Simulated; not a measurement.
A plane-wave DFT run (scalar-relativistic PAW potentials unless the input names others): input and command.

```yaml
crystal:
  lattice:
    - [2.6726886996, 0.0, 0.0]
    - [0.0, 2.6726886996, 0.0]
    - [0.0, 0.0, 3.3976415709]
  atoms:
    - { symbol: Mn, position: [0.5, 0.5, 0.5], spin: 1.35 }
    - { symbol: Ir, position: [0.0, 0.0, 0.0] }
basis:
  ecutwfc: 420
kpoints:
  mp_grid: { grid: [20, 20, 14] }
hamiltonian:
  xc: pbesol
scf:
  occupations: { method: gaussian, width: 0.1 }
  mixing: { algorithm: broyden, beta: 1.5, ndim: 1, preconditioner: none }
  max_iter: 100
output:
  forces: true
  eigenvalues: true
  stress: true
magnetization:
  spin_polarized: true
```

```bash
dft run input.yaml --threads 1 --pin off --max-ram 2560MiB --backend cpu --events-out ev --progress --plain --runs-dir out
```

Problem. Will this input run?

Solution. The program refuses it, because of mixing far too strong (scf.mixing: not typed → {"algorithm": "broyden", "beta": 1.5, "ndim": 1, "preconditioner": "none"}). Without that key it is accepted.

Abridged log:
```
Error: invalid value for `scf.mixing.beta`: must be finite and in (0, 1]; got 1.5
```